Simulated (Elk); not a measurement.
# Ir: equation of state with LDA

The system is Ir.

```
CELL_PARAMETERS angstrom
0.00000 1.91560 1.91560
1.91560 0.00000 1.91560
1.91560 1.91560 0.00000
ATOMIC_POSITIONS crystal
Ir 0.00000 0.00000 0.00000
```

```yaml
Program: Elk 11.2.3 (patched build)
Task: equation of state
Functional: LDA
Potentials_or_basis: APW+lo converged
rgkmax: 10
k_mesh: 12 × 12 × 12
Occupations: fermi-dirac, width 0.05 eV
Spin: no spin polarisation
```

```
Equilibrium volume                      : 13.83 Å³/atom
Bulk modulus                            : 406 GPa
Pressure derivative of the bulk modulus : 5.0
```

Energy against volume, from the lowest point:
| volume (Å³/atom) | energy (meV/atom) |
| --- | --- |
| 13.215 | 37.51 |
| 13.496 | 10.35 |
| 13.778 | 0.00 |
| 14.059 | 4.40 |
| 14.340 | 21.99 |
| 14.621 | 51.08 |
| 14.902 | 90.49 |

All runs of the series together: 110 s on 4 threads of Arm Neoverse V1, on a shared host.

Spin-orbit coupling is left out, which matters for the levels of Ir. Zero-point motion and thermal expansion aren't in these numbers.
